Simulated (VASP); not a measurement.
# Al2O3 (P-6m2) in VASP: a series of runs

The runs below take Al2O3 through single point, with PBE.

Program: VASP 6.6.1. These are calculated values, not measurements. Logs are shortened: lines on timing, memory, paths and dates and some standing lists are left out, and cuts for length are marked.

## (1) The undisturbed crystal

It takes space group P-6m2 (No. 187, hexagonal). The conventional cell has a = 2.884 Å, b = 2.884 Å, c = 9.337 Å, α = 90.00°, β = 90.00°, γ = 120.00°. Al (site symmetry 3m) is surrounded by 3 O at 1.80 Å. O (site symmetry 3m) has 3 Al at 1.80 Å as nearest neighbours. Around O (site symmetry -6m2) lie 6 Al at 2.18 Å.

Measurements of this composition are mostly on another form, of space group No. 167.

## (2) Single point, PBE

Input file INCAR:

```
SYSTEM = Al2O3
PREC     = Accurate       ! precision mode
ENCUT    = 400            ! plane-wave cutoff, eV
EDIFF    = 1E-7           ! SCF threshold, eV
ISMEAR   = 0              ! smearing method
SIGMA    = 0.05           ! smearing width, eV
LREAL    = .FALSE.        ! projectors in reciprocal space
LASPH    = .TRUE.         ! aspherical terms in the spheres
NELM     = 100            ! most SCF steps
ALGO     = Normal         ! electronic algorithm
ISIF     = 2              ! what is computed and relaxed
LWAVE    = .FALSE.        ! write WAVECAR
LCHARG   = .FALSE.        ! write CHGCAR
GGA      = PE             ! functional
NBANDS   = 20             ! bands
ADDGRID  = .FALSE.
```

Input file KPOINTS:

```
Automatic mesh
0
G
  8 8 2
  0 0 0
```

Input file POSCAR:

```
Al2O3
1.0
    2.8843249483      0.0000000000      0.0000000000
   -1.4421624742      2.4978986780      0.0000000000
    0.0000000000      0.0000000000      9.3367544600
Al O
2 3
Direct
    0.0201740000      0.0015410000      0.8459560000
   -0.0106190000      0.0116930000      0.1469690000
    0.3593880000      0.6969930000      0.7784420000
    0.6720950000      0.3356920000      0.0006800000
    0.2965360000      0.6254120000      0.2118800000
```

Potentials or basis: VASP PAW PBE potentials, release 64 (Al, O_s).

Started as:

```console
$ cat potpaw_PBE.64/Al/POTCAR potpaw_PBE.64/O_s/POTCAR > POTCAR
$ mpirun -np 1 vasp_std > vasp.out
```

OUTCAR:

```text
SYSTEM = Al2O3
   PREC = Accurate
   ENCUT = 400
   EDIFF = 1E-7
   ISMEAR = 0
   LREAL = .FALSE.
   LASPH = .TRUE.
   NELM = 100
   ISIF = 2
   GGA = PE

 Found     68 irreducible k-points:

 Following reciprocal coordinates:
            Coordinates               Weight
  0.000000  0.000000  0.000000      1.000000
  0.125000 -0.000000  0.000000      2.000000
  0.000000  0.125000  0.000000      2.000000
 -0.125000  0.125000  0.000000      2.000000
  0.250000 -0.000000  0.000000      2.000000
  0.000000  0.250000  0.000000      2.000000
   k-points           NKPTS =     68   k-points in BZ     NKDIM =     68   number of bands    NBANDS=     20
   number of dos      NEDOS =    301   number of ions     NIONS =      5
   total plane-waves  NPLWV =  25600
   dimension x,y,z NGX =    20 NGY =   20 NGZ =   64
   dimension x,y,z NGXF=    40 NGYF=   40 NGZF=  128
   ions per type =               2   3
   NGX,Y,Z   is equivalent  to a cutoff of  11.53, 11.53, 11.40 a.u.
   NGXF,Y,Z  is equivalent  to a cutoff of  23.06, 23.06, 22.79 a.u.
 SYSTEM =  Al2O3
   PREC   = accura    normal or accurate (medium, high low for compatibility)
   ISTART =      0    job   : 0-new  1-cont  2-samecut
   ICHARG =      2    charge: 1-file 2-atom 10-const
   ISPIN  =      1    spin polarized calculation?
   LNONCOLLINEAR =      F non collinear calculations
   LSORBIT =      F    spin-orbit coupling
   LASPH  =      T    aspherical Exc in radial PAW
   ENCUT  =  400.0 eV  29.40 Ry    5.42 a.u.   4.70  4.70 15.23*2*pi/ulx,y,z
   NELM   =    100;   NELMIN=  2; NELMDL= -5     # of ELM steps
   EDIFF  = 0.1E-06   stopping-criterion for ELM
   LREAL  =      F    real-space projection
   EDIFFG = 0.1E-05   stopping-criterion for IOM
   NSW    =      0    number of steps for IOM
   IBRION =     -1    ionic relax: 0-MD 1-quasi-New 2-CG
   NFREE  =      0    steps in history (QN), initial steepest desc. (CG)
   ISIF   =      2    stress and relaxation
   ISYM   =      2    0-nonsym 1-usesym 2-fastsym
   POTIM  = 0.5000    time-step for ionic-motion
   TEBEG  =    0.0;   TEEND  =   0.0 temperature during run
   PSTRESS=    0.0 pullay stress
   NELECT =      24.0000    total number of electrons
   NUPDOWN=      -1.0000    fix difference up-down
   EMIN   =  10.00;   EMAX   =-10.00  energy-range for DOS
   EFERMI =   0.00;   METHOD = LEGACY
   ISMEAR =     0;   SIGMA  =   0.05  broadening in eV -4-tet -1-fermi 0-gaus
   EFERMI_NEDOS =   21; number of points for ismear=-14 and -15
   IALGO  =     38    algorithm
   IMIX   =      4    mixing-type and parameters
     AMIX     =   0.40;   BMIX     =  1.00
     AMIX_MAG =   1.60;   BMIX_MAG =  1.00
  volume/ion in A,a.u.               =      13.45        90.79
  Fermi-wavevector in a.u.,A,eV,Ry     =   1.161111  2.194181 18.343074  1.348178
  Thomas-Fermi vector in A             =   2.297686
   LORBIT       =      0    0 simple, 1 ext, 2 COOP (PROOUT), +10 PAW based schemes
   GGA     = PE    functional components
   LHFCALC =     F    Hartree Fock is set to
   AEXX    =    0.0000 exact exchange contribution
   IVDW    =     0    specifies the selected vdW correction
   LEPSILON=     F    determine dielectric tensor
   LRPA    =     F    only Hartree local field effects (RPA)
 non-spin polarized calculation
 Gauss-broadening in eV      SIGMA  =   0.05
  energy-cutoff  :      400.00
  volume of cell :       67.27
 maximum number of plane-waves:      1243
   NGX =  9   NGY =  9   NGZ = 31

 number of electron      24.0000001 magnetization

 Free energy of the ion-electron system (eV)
  ---------------------------------------------------
  ext. energy  EPLUGINS =         0.00000000
  ---------------------------------------------------
  free energy    TOTEN  =       -35.97847328 eV

  energy without entropy =      -35.97847328  energy(sigma->0) =      -35.97847328

 E-fermi :   1.5529     XC(G=0):  -8.4891

 val. band max:        1.3310252784   @ k =  -0.2500   0.1250   0.0000
 cond. band min:       6.1456488326   @ k =   0.0000   0.0000   0.0000
 fundamental gap:      4.8146235542
 Fermi energy:         1.5529235270

 k-point     1 :       0.0000    0.0000    0.0000
  band No.  band energies     occupation
      1     -17.5372      2.00000
      2     -16.7142      2.00000
      3     -15.1358      2.00000
      4      -3.5624      2.00000
      5      -0.9735      2.00000
      6      -0.6922      2.00000
[... 12 lines left out ...]
     19      15.9756      0.00000
     20      16.1636      0.00000

 k-point     2 :       0.1250   -0.0000    0.0000
  band No.  band energies     occupation
      1     -17.3503      2.00000
      2     -16.5737      2.00000
      3     -15.0726      2.00000
      4      -3.4763      2.00000
      5      -1.4688      2.00000
      6      -1.1137      2.00000
[... 12 lines left out ...]
     19      14.9113      0.00000
     20      15.9292      0.00000

 k-point     3 :       0.0000    0.1250    0.0000
  band No.  band energies     occupation
      1     -17.3511      2.00000
      2     -16.5749      2.00000
      3     -15.0697      2.00000
      4      -3.4704      2.00000
      5      -1.4528      2.00000
      6      -1.0880      2.00000
[... 12 lines left out ...]
     19      15.0480      0.00000
     20      15.9911      0.00000

 k-point     4 :      -0.1250    0.1250    0.0000
  band No.  band energies     occupation
      1     -17.3507      2.00000
      2     -16.5741      2.00000
      3     -15.0710      2.00000
      4      -3.4743      2.00000
      5      -1.4906      2.00000
      6      -1.1174      2.00000
[... 12 lines left out ...]
     19      14.9813      0.00000
     20      15.9163      0.00000

 k-point     5 :       0.2500   -0.0000    0.0000
  band No.  band energies     occupation
      1     -16.8429      2.00000
      2     -16.2086      2.00000
      3     -14.9438      2.00000
      4      -3.6269      2.00000
      5      -2.8005      2.00000
      6      -1.9323      2.00000
[... 12 lines left out ...]
     19      14.1212      0.00000
     20      15.0048      0.00000

 k-point     6 :       0.0000    0.2500    0.0000
  band No.  band energies     occupation
      1     -16.8466      2.00000
      2     -16.2162      2.00000
      3     -14.9283      2.00000
      4      -3.5941      2.00000
      5      -2.8413      2.00000
      6      -1.9413      2.00000
[... 12 lines left out ...]
     19      14.1604      0.00000
     20      14.8028      0.00000

 [... further k-points ...]

------------------------ aborting loop because EDIFF is reached ----------------------------------------

  FORCE on cell =-STRESS in cart. coord.  units (eV):
  Direction    XX          YY          ZZ          XY          YZ          ZX
  --------------------------------------------------------------------------------------
  -------------------------------------------------------------------------------------
  Total        1.2415518      3.5646363      1.5035787     -0.2382349      3.4570650     -0.2677520
  in kB       29.5706235     84.9006203     35.8114425     -5.6741523     82.3385439     -6.3771762
  external PRESSURE =      50.0942288 kB  Pullay stress =       0.0000000 kB

 VOLUME and BASIS-vectors are now :
 -----------------------------------------------------------------------------
  energy-cutoff  :      400.00
  volume of cell :       67.27
      direct lattice vectors                 reciprocal lattice vectors
     2.884324948  0.000000000  0.000000000     0.346701574  0.200168247  0.000000000
    -1.442162474  2.497898678  0.000000000     0.000000000  0.400336494  0.000000000
     0.000000000  0.000000000  9.336754460     0.000000000  0.000000000  0.107103598

 POSITION                                       TOTAL-FORCE (eV/Angst)
 -----------------------------------------------------------------------------------
      0.05597      0.00385      7.89848        -0.501158      1.173150      1.104227
      2.83683      0.02921      1.37221        -0.055386     -3.340827     -1.281548
      0.03141      1.74102      7.26812         0.565292     -1.298541     -0.766093
      1.45442      0.83852      0.00635        -0.139098     -0.093998     -0.792849
     -0.04664      1.56222      1.97827         0.130349      3.560216      1.736263
 -----------------------------------------------------------------------------------
    total drift:                                0.000128     -0.000299     -0.000155

  FREE ENERGIE OF THE ION-ELECTRON SYSTEM (eV)
  ---------------------------------------------------
  free  energy   TOTEN  =       -35.9784732809 eV

  energy  without entropy=      -35.9784732809  energy(sigma->0) =      -35.97847328
```

stdout:

```text
POSCAR found type information on POSCAR AlO
 POSCAR found :  2 types and       5 ions
 scaLAPACK will be used
 LDA part: xc-table for (Slater+PW92), standard interpolation
 POSCAR, INCAR and KPOINTS ok, starting setup
 FFT: planning ... GRIDC
 FFT: planning ... GRID_SOFT
 FFT: planning ... GRID
 WAVECAR not read
 entering main loop
```

It took 1.9 min on 1 thread of Intel Xeon Platinum 8259CL at 2.50GHz (Skylake/Cascade Lake), shared host; peak memory 0.19 GiB.

The run converged, but some of its settings lie outside the range that counts as converged, so its numbers aren't taken as properties of the crystal.

Results:

* Free energy: -35.9785 eV
* Pressure: 5.0 GPa
* Largest force: 3.963 eV/Å
* Band gap on the k mesh: 4.81 eV, indirect (least direct gap 5.11 eV)

## (3) Single point, PBE

INCAR, as its differences from that of step 2:

```diff
@@ -5,3 +5,3 @@
 ISMEAR   = 0              ! smearing method
-SIGMA    = 0.05           ! smearing width, eV
+SIGMA    = 0.2            ! smearing width, eV
 LREAL    = .FALSE.        ! projectors in reciprocal space
```

KPOINTS is that of step 2.

POSCAR is that of step 2.

Potentials or basis: VASP PAW PBE potentials, release 64 (Al, O_s).

Started as:

```console
$ cat potpaw_PBE.64/Al/POTCAR potpaw_PBE.64/O_s/POTCAR > POTCAR
$ mpirun -np 1 vasp_std > vasp.out
```

OUTCAR:

```text
SYSTEM = Al2O3
   PREC = Accurate
   ENCUT = 400
   EDIFF = 1E-7
   ISMEAR = 0
   LREAL = .FALSE.
   LASPH = .TRUE.
   NELM = 100
   ISIF = 2
   GGA = PE

 Found     68 irreducible k-points:

 Following reciprocal coordinates:
            Coordinates               Weight
  0.000000  0.000000  0.000000      1.000000
  0.125000 -0.000000  0.000000      2.000000
  0.000000  0.125000  0.000000      2.000000
 -0.125000  0.125000  0.000000      2.000000
  0.250000 -0.000000  0.000000      2.000000
  0.000000  0.250000  0.000000      2.000000
   k-points           NKPTS =     68   k-points in BZ     NKDIM =     68   number of bands    NBANDS=     20
   number of dos      NEDOS =    301   number of ions     NIONS =      5
   total plane-waves  NPLWV =  25600
   dimension x,y,z NGX =    20 NGY =   20 NGZ =   64
   dimension x,y,z NGXF=    40 NGYF=   40 NGZF=  128
   ions per type =               2   3
   NGX,Y,Z   is equivalent  to a cutoff of  11.53, 11.53, 11.40 a.u.
   NGXF,Y,Z  is equivalent  to a cutoff of  23.06, 23.06, 22.79 a.u.
 SYSTEM =  Al2O3
   PREC   = accura    normal or accurate (medium, high low for compatibility)
   ISTART =      0    job   : 0-new  1-cont  2-samecut
   ICHARG =      2    charge: 1-file 2-atom 10-const
   ISPIN  =      1    spin polarized calculation?
   LNONCOLLINEAR =      F non collinear calculations
   LSORBIT =      F    spin-orbit coupling
   LASPH  =      T    aspherical Exc in radial PAW
   ENCUT  =  400.0 eV  29.40 Ry    5.42 a.u.   4.70  4.70 15.23*2*pi/ulx,y,z
   NELM   =    100;   NELMIN=  2; NELMDL= -5     # of ELM steps
   EDIFF  = 0.1E-06   stopping-criterion for ELM
   LREAL  =      F    real-space projection
   EDIFFG = 0.1E-05   stopping-criterion for IOM
   NSW    =      0    number of steps for IOM
   IBRION =     -1    ionic relax: 0-MD 1-quasi-New 2-CG
   NFREE  =      0    steps in history (QN), initial steepest desc. (CG)
   ISIF   =      2    stress and relaxation
   ISYM   =      2    0-nonsym 1-usesym 2-fastsym
   POTIM  = 0.5000    time-step for ionic-motion
   TEBEG  =    0.0;   TEEND  =   0.0 temperature during run
   PSTRESS=    0.0 pullay stress
   NELECT =      24.0000    total number of electrons
   NUPDOWN=      -1.0000    fix difference up-down
   EMIN   =  10.00;   EMAX   =-10.00  energy-range for DOS
   EFERMI =   0.00;   METHOD = LEGACY
   ISMEAR =     0;   SIGMA  =   0.20  broadening in eV -4-tet -1-fermi 0-gaus
   EFERMI_NEDOS =   21; number of points for ismear=-14 and -15
   IALGO  =     38    algorithm
   IMIX   =      4    mixing-type and parameters
     AMIX     =   0.40;   BMIX     =  1.00
     AMIX_MAG =   1.60;   BMIX_MAG =  1.00
  volume/ion in A,a.u.               =      13.45        90.79
  Fermi-wavevector in a.u.,A,eV,Ry     =   1.161111  2.194181 18.343074  1.348178
  Thomas-Fermi vector in A             =   2.297686
   LORBIT       =      0    0 simple, 1 ext, 2 COOP (PROOUT), +10 PAW based schemes
   GGA     = PE    functional components
   LHFCALC =     F    Hartree Fock is set to
   AEXX    =    0.0000 exact exchange contribution
   IVDW    =     0    specifies the selected vdW correction
   LEPSILON=     F    determine dielectric tensor
   LRPA    =     F    only Hartree local field effects (RPA)
 non-spin polarized calculation
 Gauss-broadening in eV      SIGMA  =   0.20
  energy-cutoff  :      400.00
  volume of cell :       67.27
 maximum number of plane-waves:      1243
   NGX =  9   NGY =  9   NGZ = 31

 number of electron      24.0000001 magnetization

 Free energy of the ion-electron system (eV)
  ---------------------------------------------------
  ext. energy  EPLUGINS =         0.00000000
  ---------------------------------------------------
  free energy    TOTEN  =       -35.97847328 eV

  energy without entropy =      -35.97847328  energy(sigma->0) =      -35.97847328

 E-fermi :   2.2056     XC(G=0):  -8.4891

 val. band max:        1.3310252784   @ k =  -0.2500   0.1250   0.0000
 cond. band min:       6.1456488326   @ k =   0.0000   0.0000   0.0000
 fundamental gap:      4.8146235542
 Fermi energy:         2.2055826947

 k-point     1 :       0.0000    0.0000    0.0000
  band No.  band energies     occupation
      1     -17.5372      2.00000
      2     -16.7142      2.00000
      3     -15.1358      2.00000
      4      -3.5624      2.00000
      5      -0.9735      2.00000
      6      -0.6922      2.00000
[... 12 lines left out ...]
     19      15.9756      0.00000
[... 99 lines left out ...]
      4      -3.5941      2.00000
      5      -2.8413      2.00000
      6      -1.9413      2.00000
[... 12 lines left out ...]
     19      14.1604      0.00000
     20      14.8028      0.00000

 [... further k-points ...]

------------------------ aborting loop because EDIFF is reached ----------------------------------------

  FORCE on cell =-STRESS in cart. coord.  units (eV):
  Direction    XX          YY          ZZ          XY          YZ          ZX
  --------------------------------------------------------------------------------------
  -------------------------------------------------------------------------------------
  Total        1.2415518      3.5646363      1.5035787     -0.2382349      3.4570650     -0.2677520
  in kB       29.5706234     84.9006199     35.8114424     -5.6741520     82.3385443     -6.3771763
  external PRESSURE =      50.0942286 kB  Pullay stress =       0.0000000 kB

 VOLUME and BASIS-vectors are now :
 -----------------------------------------------------------------------------
  energy-cutoff  :      400.00
  volume of cell :       67.27
      direct lattice vectors                 reciprocal lattice vectors
     2.884324948  0.000000000  0.000000000     0.346701574  0.200168247  0.000000000
    -1.442162474  2.497898678  0.000000000     0.000000000  0.400336494  0.000000000
     0.000000000  0.000000000  9.336754460     0.000000000  0.000000000  0.107103598

 POSITION                                       TOTAL-FORCE (eV/Angst)
 -----------------------------------------------------------------------------------
      0.05597      0.00385      7.89848        -0.501158      1.173150      1.104227
      2.83683      0.02921      1.37221        -0.055386     -3.340827     -1.281548
      0.03141      1.74102      7.26812         0.565292     -1.298541     -0.766093
      1.45442      0.83852      0.00635        -0.139098     -0.093998     -0.792849
     -0.04664      1.56222      1.97827         0.130349      3.560216      1.736263
 -----------------------------------------------------------------------------------
    total drift:                                0.000127     -0.000299     -0.000155

  FREE ENERGIE OF THE ION-ELECTRON SYSTEM (eV)
  ---------------------------------------------------
  free  energy   TOTEN  =       -35.9784732810 eV

  energy  without entropy=      -35.9784732810  energy(sigma->0) =      -35.97847328
```

Wall time 1.9 min (1 thread of Intel Xeon Platinum 8259CL at 2.50GHz (Skylake/Cascade Lake), shared host); peak memory 0.19 GiB.

These settings aren't checked as converged: the numbers below hold their error.

What came out:

- Free energy: -35.9785 eV
- Pressure: 5.0 GPa
- Largest force: 3.963 eV/Å
- Band gap on the k mesh: 4.81 eV, indirect (least direct gap 5.11 eV)

## (4) Single point, PBE

INCAR, as its differences from that of step 3:

```diff
@@ -5,3 +5,3 @@
 ISMEAR   = 0              ! smearing method
-SIGMA    = 0.2            ! smearing width, eV
+SIGMA    = 0.01           ! smearing width, eV
 LREAL    = .FALSE.        ! projectors in reciprocal space
```

KPOINTS is that of step 3.

POSCAR is that of step 3.

Started as:

```console
$ cat potpaw_PBE.64/Al/POTCAR potpaw_PBE.64/O_s/POTCAR > POTCAR
$ mpirun -np 1 vasp_std > vasp.out
```

Run time: 1.7 min. Hardware: 1 thread of Intel Xeon Platinum 8259CL at 2.50GHz (Skylake/Cascade Lake), shared host; peak memory 0.19 GiB.

The run converged, but some of its settings lie outside the range that counts as converged, so its numbers aren't taken as properties of the crystal.

Results:

- Free energy: -35.9785 eV
- Pressure: 5.0 GPa
- Largest force: 3.963 eV/Å
- Band gap on the k mesh: 4.81 eV, indirect (least direct gap 5.11 eV)

## (5) The reference run

An earlier run on the cell as given: functional PBE; potentials or basis VASP PAW PBE potentials, release 64 (Al, O); cutoff 520 eV; k mesh 11 × 11 × 3; occupations fermi-dirac, width 0.05 eV; no spin polarisation.

* Pressure: 0.1 GPa
* Largest force: 0.012 eV/Å
* Band gap on the k mesh: 4.77 eV, indirect (least direct gap 5.01 eV)
